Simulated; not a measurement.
Level of theory: DFT PBE, scalar-relativistic, plane waves, PAW. Settings: cutoff 420 eV, Γ-centred meshes spaced at most about 0.3 Å⁻¹ (2π included), Gaussian smearing. Spin is collinear in cells that carry moments; the others ran without spin or lost their moments.

All energies are static (0 K, no zero-point motion).

Compare these two cells of RuF4, each relaxed at this level.

1. (no moments)

```xyz
5
Lattice="-2.8595 2.8595 2.8595 2.8595 -2.8595 2.8595 2.8595 2.8595 -2.8595" Properties=species:S:1:pos:R:3 pbc="T T T"
Ru    0.0000    0.0000    0.0000
F     1.0673    1.0673    1.0673
F    -1.7922    1.7922    1.7922
F     1.7922    1.7922   -1.7922
F     1.7922   -1.7922    1.7922
```

2. (opposed moments near 1.0 μB on the magnetic atoms; signs in the order of the file + − 0 0 0 0 0 0 0 0)

```xyz
10
Lattice="5.1705 0.0000 0.0000 0.0000 5.4313 0.0000 0.0000 -2.5914 5.4744" Properties=species:S:1:pos:R:3 pbc="T T T"
Ru    0.0000    1.4199    2.7372
Ru    2.5852   -1.2957    2.7372
F     1.7090    2.3773    3.1737
F     4.2942    3.1783    2.3007
F     0.8762   -0.3384    3.1737
F     3.4615    0.4626    2.3007
F     4.6448    1.6076    4.4969
F     0.5256    1.2323    0.9775
F     2.0596    3.9479    0.9775
F     3.1109   -1.1080    4.4969
```

Question: Which would you expect to be lower, and how large is the difference?

Answer: Cell 2 is lower, by 0.35 eV/atom. Cell 1 has space group I-43m (No. 217), 18.7 Å³/atom and a gap of 0.88 eV on its mesh; cell 2 has space group P2_1/c (No. 14), 15.4 Å³/atom and a gap of 0.85 eV. Counting F atoms around Ru (those within 1.25 times the shortest such distance or 1.15 times the sum of covalent radii, 1.27 where that leaves under three), cell 1 has Ru 4 and cell 2 has Ru 6. Their magnetic states differ too, which can make part of the margin. Origin: cell 1, invented; cell 2, reached from a Materials Project cell.

Weakly bound directions are ill-defined at this level, which has no dispersion term (I-43m, P2_1/c), and this can change margins and order among such cells. Kohn–Sham gaps at this level usually fall short of measured ones. Another magnetic order may lie lower. Cells relaxed within their symmetry can be saddle points.
